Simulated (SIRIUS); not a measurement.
# CuNi (R-3m) in SIRIUS: reference runs, part 4 of 5

SIRIUS 7.12.0. Earlier steps stand in the parts before.

## Step 7: Equation of state, PBEsol, collinear spin, ferromagnetic start, 11.26 Å³/atom (volume scaled by 1.04)

sirius.json

```json
{
  "control": {
    "processing_unit": "cpu",
    "std_evp_solver_name": "lapack",
    "gen_evp_solver_name": "lapack",
    "verbosity": 2,
    "print_forces": false,
    "ortho_rf": true,
    "use_second_variation": true,
    "rmt_max": 3.0,
    "num_bands_to_print": 24,
    "save_wf": true
  },
  "parameters": {
    "electronic_structure_method": "full_potential_lapwlo",
    "xc_functionals": ["XC_GGA_X_PBE_SOL", "XC_GGA_C_PBE_SOL"],
    "core_relativity": "dirac",
    "valence_relativity": "iora",
    "num_fv_states": 34,
    "smearing": "fermi_dirac",
    "smearing_width": 0.0018374661,
    "pw_cutoff": 20,
    "gk_cutoff": 3.91,
    "lmax_apw": 10,
    "lmax_rho": 8,
    "lmax_pot": 8,
    "num_mag_dims": 1,
    "auto_rmt": 0,
    "ngridk": [12, 12, 12],
    "shiftk": [0, 0, 0],
    "num_dft_iter": 80,
    "energy_tol": 1e-07,
    "density_tol": 1e-05,
    "use_symmetry": true
  },
  "settings": {"tol_ne": 1e-10},
  "iterative_solver": {"type": "exact"},
  "mixer": {"type": "anderson", "beta": 0.4, "max_history": 8},
  "unit_cell": {
    "lattice_vectors": [
      [2.3721543368, 1.3695639449, 7.7953005358],
      [-2.3721543368, 1.3695639449, 7.7953005358],
      [0.0, -2.7391278897, 7.7953005358]
    ],
    "atom_types": ["Cu", "Ni"],
    "atom_files": {"Cu": "Cu.json", "Ni": "Ni.json"},
    "atoms": {"Cu": [[0.0, 0.0, 0.0, 0.0, 0.0, 0.6]], "Ni": [[0.5, 0.5, 0.5, 0.0, 0.0, 1.0]]}
  }
}
```

Cu.json

```json
{
  "name": "copper",
  "symbol": "Cu",
  "number": 29,
  "mass": 63.546,
  "rmin": 1e-06,
  "rmt": 2.25,
  "nrmt": 800,
  "rinf": 15.61,
  "core": "1s2s2p",
  "valence": [
    {"basis": [{"enu": 0.06, "dme": 0, "n": 0, "auto": 0}, {"enu": 0.06, "dme": 1, "n": 0, "auto": 0}]},
    {"l": 0, "n": 1, "basis": [{"enu": 0.16, "dme": 0, "n": 0, "auto": 0}]},
    {"l": 1, "n": 2, "basis": [{"enu": 0.16, "dme": 0, "n": 0, "auto": 0}]},
    {"l": 2, "n": 3, "basis": [{"enu": 0.16, "dme": 0, "n": 0, "auto": 0}]},
    {"l": 3, "n": 4, "basis": [{"enu": 0.16, "dme": 0, "n": 0, "auto": 0}]}
  ],
  "lo": [
    {"l": 0, "basis": [{"enu": 0.16, "dme": 0, "n": 0, "auto": 0}, {"enu": 0.16, "dme": 1, "n": 0, "auto": 0}]},
    {
      "l": 0,
      "basis": [{"enu": -3.8459, "dme": 0, "n": 3, "auto": 1}, {"enu": -3.8459, "dme": 1, "n": 3, "auto": 1}]
    },
    {
      "l": 0,
      "basis": [{"enu": -3.8459, "dme": 1, "n": 3, "auto": 1}, {"enu": 0.16, "dme": 0, "n": 0, "auto": 0}]
    },
    {"l": 0, "basis": [{"enu": 0.16, "dme": 0, "n": 0, "auto": 0}, {"enu": 3.3205, "dme": 0, "n": 0, "auto": 0}]},
    {"l": 1, "basis": [{"enu": 0.16, "dme": 0, "n": 0, "auto": 0}, {"enu": 0.16, "dme": 1, "n": 0, "auto": 0}]},
    {
      "l": 1,
      "basis": [{"enu": -2.3053, "dme": 0, "n": 3, "auto": 1}, {"enu": -2.3053, "dme": 1, "n": 3, "auto": 1}]
    },
    {
      "l": 1,
      "basis": [{"enu": -2.3053, "dme": 1, "n": 3, "auto": 1}, {"enu": 0.16, "dme": 0, "n": 0, "auto": 0}]
    },
    {"l": 1, "basis": [{"enu": 0.16, "dme": 0, "n": 0, "auto": 0}, {"enu": 3.7946, "dme": 0, "n": 0, "auto": 0}]},
    {"l": 2, "basis": [{"enu": 0.16, "dme": 0, "n": 0, "auto": 0}, {"enu": 0.16, "dme": 1, "n": 0, "auto": 0}]},
    {"l": 2, "basis": [{"enu": 0.16, "dme": 1, "n": 0, "auto": 0}, {"enu": 0.16, "dme": 2, "n": 0, "auto": 0}]},
    {"l": 2, "basis": [{"enu": 0.16, "dme": 0, "n": 0, "auto": 0}, {"enu": 3.2415, "dme": 0, "n": 0, "auto": 0}]},
    {"l": 3, "basis": [{"enu": 0.16, "dme": 0, "n": 0, "auto": 0}, {"enu": 0.16, "dme": 1, "n": 0, "auto": 0}]},
    {"l": 3, "basis": [{"enu": 0.16, "dme": 0, "n": 0, "auto": 0}, {"enu": 3.597, "dme": 0, "n": 0, "auto": 0}]}
  ],
  "free_atom": [... radial grid and density of the free atom, the start of the SCF ...]
}
```

Ni.json

```json
{
  "name": "nickel",
  "symbol": "Ni",
  "number": 28,
  "mass": 58.6934,
  "rmin": 1e-06,
  "rmt": 2.25,
  "nrmt": 800,
  "rinf": 14.89,
  "core": "1s2s2p",
  "valence": [
    {"basis": [{"enu": 0.06, "dme": 0, "n": 0, "auto": 0}, {"enu": 0.06, "dme": 1, "n": 0, "auto": 0}]},
    {"l": 0, "n": 1, "basis": [{"enu": 0.16, "dme": 0, "n": 0, "auto": 0}]},
    {"l": 1, "n": 2, "basis": [{"enu": 0.16, "dme": 0, "n": 0, "auto": 0}]},
    {"l": 2, "n": 3, "basis": [{"enu": 0.1491, "dme": 0, "n": 0, "auto": 0}]},
    {"l": 3, "n": 4, "basis": [{"enu": 0.16, "dme": 0, "n": 0, "auto": 0}]}
  ],
  "lo": [
    {"l": 0, "basis": [{"enu": 0.16, "dme": 0, "n": 0, "auto": 0}, {"enu": 0.16, "dme": 1, "n": 0, "auto": 0}]},
    {
      "l": 0,
      "basis": [{"enu": -3.6766, "dme": 0, "n": 3, "auto": 1}, {"enu": -3.6766, "dme": 1, "n": 3, "auto": 1}]
    },
    {
      "l": 0,
      "basis": [{"enu": -3.6766, "dme": 1, "n": 3, "auto": 1}, {"enu": 0.16, "dme": 0, "n": 0, "auto": 0}]
    },
    {"l": 0, "basis": [{"enu": 0.16, "dme": 0, "n": 0, "auto": 0}, {"enu": 3.3205, "dme": 0, "n": 0, "auto": 0}]},
    {"l": 1, "basis": [{"enu": 0.16, "dme": 0, "n": 0, "auto": 0}, {"enu": 0.16, "dme": 1, "n": 0, "auto": 0}]},
    {
      "l": 1,
      "basis": [{"enu": -2.2409, "dme": 0, "n": 3, "auto": 1}, {"enu": -2.2409, "dme": 1, "n": 3, "auto": 1}]
    },
    {
      "l": 1,
      "basis": [{"enu": -2.2409, "dme": 1, "n": 3, "auto": 1}, {"enu": 0.16, "dme": 0, "n": 0, "auto": 0}]
    },
    {"l": 1, "basis": [{"enu": 0.16, "dme": 0, "n": 0, "auto": 0}, {"enu": 3.7946, "dme": 0, "n": 0, "auto": 0}]},
    {
      "l": 2,
      "basis": [{"enu": 0.1491, "dme": 0, "n": 0, "auto": 0}, {"enu": 0.1491, "dme": 1, "n": 0, "auto": 0}]
    },
    {
      "l": 2,
      "basis": [{"enu": 0.1491, "dme": 1, "n": 0, "auto": 0}, {"enu": 0.1491, "dme": 2, "n": 0, "auto": 0}]
    },
    {
      "l": 2,
      "basis": [{"enu": 0.1491, "dme": 0, "n": 0, "auto": 0}, {"enu": 3.2305, "dme": 0, "n": 0, "auto": 0}]
    },
    {"l": 3, "basis": [{"enu": 0.16, "dme": 0, "n": 0, "auto": 0}, {"enu": 0.16, "dme": 1, "n": 0, "auto": 0}]},
    {"l": 3, "basis": [{"enu": 0.16, "dme": 0, "n": 0, "auto": 0}, {"enu": 3.597, "dme": 0, "n": 0, "auto": 0}]}
  ],
  "free_atom": [... radial grid and density of the free atom, the start of the SCF ...]
}
```

sirius_start.json

```json
{
  "control": {
    "processing_unit": "cpu",
    "std_evp_solver_name": "lapack",
    "gen_evp_solver_name": "lapack",
    "verbosity": 1,
    "print_forces": false,
    "ortho_rf": true,
    "use_second_variation": true,
    "rmt_max": 3.0,
    "num_bands_to_print": 24,
    "save_wf": false
  },
  "parameters": {
    "electronic_structure_method": "full_potential_lapwlo",
    "xc_functionals": ["XC_LDA_X", "XC_LDA_C_PW"],
    "core_relativity": "dirac",
    "valence_relativity": "iora",
    "num_fv_states": 34,
    "smearing": "fermi_dirac",
    "smearing_width": 0.0055123983,
    "pw_cutoff": 20,
    "gk_cutoff": 3.13,
    "lmax_apw": 10,
    "lmax_rho": 8,
    "lmax_pot": 8,
    "num_mag_dims": 1,
    "auto_rmt": 0,
    "ngridk": [5, 5, 5],
    "shiftk": [0, 0, 0],
    "num_dft_iter": 30,
    "energy_tol": 0.01,
    "density_tol": 0.05,
    "use_symmetry": true
  },
  "settings": {"tol_ne": 1e-10},
  "iterative_solver": {"type": "exact"},
  "mixer": {"type": "anderson", "beta": 0.4, "max_history": 8},
  "unit_cell": {
    "lattice_vectors": [
      [2.3721543368, 1.3695639449, 7.7953005358],
      [-2.3721543368, 1.3695639449, 7.7953005358],
      [0.0, -2.7391278897, 7.7953005358]
    ],
    "atom_types": ["Cu", "Ni"],
    "atom_files": {"Cu": "Cu.json", "Ni": "Ni.json"},
    "atoms": {"Cu": [[0.0, 0.0, 0.0, 0.0, 0.0, 0.6]], "Ni": [[0.5, 0.5, 0.5, 0.0, 0.0, 1.0]]}
  }
}
```

Potentials or basis: all-electron FP-LAPW, apw+lo standard.

The run is started by

```sh
$ OMP_NUM_THREADS=1 sirius.scf --input=sirius_start.json --output=start.json
$ OMP_NUM_THREADS=1 sirius.scf --input=sirius.json --output=output.json --task=1
```

Output:

```text
[info] SIRIUS version : 7.12.0
[info] number of MPI ranks           : 1
[info] MPI grid                      : 1 1
[info] maximum number of OMP threads : 1
[fft] FFT context for density and potential
[fft] =====================================
[fft]   plane wave cutoff                     : 20
[fft]   grid size                             : 60 60 60   total : 216000
[fft]   grid limits                           : -29 30   -29 30   -29 30
[fft]   number of G-vectors within the cutoff : 20515
[fft]   number of G-shells                    : 1978
[fft] FFT context for coarse grid
[fft] =====================================
[fft]   plane wave cutoff                     : 7.82
[fft]   grid size                             : 24 24 24   total : 13824
[fft]   grid limits                           : -11 12   -11 12   -11 12
[fft]   number of G-vectors within the cutoff : 1219
[fft]   number of G-shells                    : 145
[unit cell] lattice vectors
[unit cell]   a1 :       2.3721543368      1.3695639449      7.7953005358
[unit cell]   a2 :      -2.3721543368      1.3695639449      7.7953005358
[unit cell]   a3 :       0.0000000000     -2.7391278897      7.7953005358
[unit cell] reciprocal lattice vectors
[unit cell]   b1 :       1.3243626710      0.7646211447      0.2686740675
[unit cell]   b2 :      -1.3243626710      0.7646211447      0.2686740675
[unit cell]   b3 :       0.0000000000     -1.5292422893      0.2686740675
[unit cell] unit cell volume :       151.95303181 [a.u.^3]
[unit cell] 1/sqrt(omega)    :         0.08112325
[unit cell] MT volume        :        95.42587685 (62.80%)
[unit cell] IT volume        :        56.52715495 (37.20%)
[... 546 lines left out ...]
[diagonalize]            -3.870803   -3.500428   -2.309967   -2.308505   -2.307805   -2.051185   -2.050101   -2.046929    0.016341    0.041751    0.133509    0.140071    0.162196    0.162649    0.176522    0.200375    0.214301    0.222060    0.246937    0.253928    0.753179    0.802397    0.831455    0.973427
[diagonalize] ik:  186   -3.871270   -3.506130   -2.310492   -2.308158   -2.307970   -2.056212   -2.055923   -2.051222   -0.005865    0.020971    0.135282    0.146987    0.153404    0.168792    0.178967    0.196805    0.201548    0.206291    0.243894    0.244493    0.733211    0.784296    0.986343    1.051003
[diagonalize]            -3.870885   -3.500566   -2.310048   -2.307821   -2.307633   -2.050131   -2.049840   -2.047067   -0.005956    0.021371    0.135631    0.147330    0.153647    0.170274    0.179367    0.199759    0.206553    0.211825    0.248021    0.248543    0.733789    0.785028    0.986716    1.051481
[diagonalize] ik:  187   -3.871214   -3.506036   -2.310436   -2.308613   -2.308100   -2.056909   -2.056120   -2.051127    0.011647    0.032332    0.133750    0.140909    0.159654    0.162729    0.176635    0.196835    0.208260    0.213785    0.243734    0.247105    0.766347    0.776249    0.908906    0.911206
[diagonalize]            -3.870829   -3.500472   -2.309992   -2.308276   -2.307763   -2.050832   -2.050038   -2.046972    0.011546    0.032751    0.134279    0.141396    0.159904    0.164077    0.177104    0.202032    0.211085    0.219286    0.247754    0.250908    0.766600    0.777268    0.909218    0.911798
[diagonalize] ik:  188   -3.871300   -3.506181   -2.310522   -2.307908   -2.307908   -2.055830   -2.055830   -2.051274   -0.011328    0.011110    0.135874    0.150339    0.150339    0.180515    0.180515    0.182944    0.202684    0.202684    0.243582    0.243582    0.745471    0.758623    1.112504    1.115210
[diagonalize]            -3.870915   -3.500617   -2.310078   -2.307571   -2.307571   -2.049746   -2.049746   -2.047120   -0.011479    0.011564    0.136123    0.150579    0.150579    0.180867    0.180867    0.186657    0.208191    0.208191    0.247763    0.247763    0.745673    0.759749    1.112323    1.115058
[generate_core_charge_density] atom class : 0
[generate_core_charge_density]   n,l,k : 1 0 1  energy :        -324.58362283
[generate_core_charge_density]   n,l,k : 2 0 1  energy :         -38.68186707
[generate_core_charge_density]   n,l,k : 2 1 1  energy :         -33.85771023
[generate_core_charge_density]   n,l,k : 2 1 2  energy :         -33.10552868
[generate_core_charge_density] atom class : 1
[generate_core_charge_density]   n,l,k : 1 0 1  energy :        -300.88483162
[... 55 lines left out ...]
[find] valence_eval_sum               :     -37.05391461
[find] core_eval_sum                  :   -1781.80943718
[find] kinetic energy                 :    3224.74813533
[find] enuc                           :   -3831.88620814
[find] <rho|V^{XC}>                   :    -168.49622051
[find] <rho|E^{XC}>                   :    -128.55514078
[find] <mag|B^{XC}>                   :      -0.00000000
[find] <rho|V^{H}>                    :   -4875.11526661
[find] smearing (-TS)                 :      -0.00045951
[find] SCF correction                 :       0.00003450
[find] Total energy                   :   -3173.25081240 (Ha),   -6346.50162479 (Ry)
[find] Free energy (E-TS)             :   -3173.25127191 (Ha),   -6346.50254382 (Ry)
[find] band gap (eV)                  :       0.00000000
[find] Efermi                         :       0.26616014
[find] iteration : 14, RMS (target) : 6.6442e-06 (1.0000e-05) , energy difference (target) : -4.4952e-09 (1.0000e-07)
[find] converged after 15 SCF iterations!
[find] Charges and magnetic moments
[find] --------------------------------------------------------------------------------
[find] atom      charge    core leakage                 moment                |moment|
[find] --------------------------------------------------------------------------------
[find]    0   27.999098    8.789429e-14  [  0.00000,   0.00000,  -0.00000]    0.000001
[find]    1   26.982431    2.943761e-13  [  0.00000,   0.00000,   0.00001]    0.000007
[find] total core leakage    : 3.82270387e-13
[find] interstitial charge   : 2.018470
[find] interstitial moment   : [  0.00000,   0.00000,   0.00000], magnitude : 0.000001
[find] total charge          : 56.999998
[find] total moment          : [  0.00000,   0.00000,   0.00001], magnitude : 0.000007
[find] Energy
[find] --------------------------------------------------------------------------------
[find] valence_eval_sum               :     -37.05391461
[find] core_eval_sum                  :   -1781.80943718
[find] kinetic energy                 :    3224.74813533
[find] enuc                           :   -3831.88620814
[find] <rho|V^{XC}>                   :    -168.49622051
[find] <rho|E^{XC}>                   :    -128.55514078
[find] <mag|B^{XC}>                   :      -0.00000000
[find] <rho|V^{H}>                    :   -4875.11526661
[find] smearing (-TS)                 :      -0.00045951
[find] SCF correction                 :       0.00003450
[find] Total energy                   :   -3173.25081240 (Ha),   -6346.50162479 (Ry)
[find] Free energy (E-TS)             :   -3173.25127191 (Ha),   -6346.50254382 (Ry)
[find] band gap (eV)                  :       0.00000000
[find] Efermi                         :       0.26616014
```

Run time: 5.2 min. Hardware: 1 thread of Arm Neoverse V1, shared host; peak memory 1.1 GiB.

Results:

```yaml
Free_energy: -86348.5660 eV
Band_gap_on_the_k_mesh: none (metal or under the smearing width)
Net_moment: 0.00 μB per cell
All_electrons_inside_the_program's_atomic_spheres: Cu 28.00; Ni 26.98 (radii Cu 2.25, Ni 2.25 bohr)
```

[end of part 4 of 5]
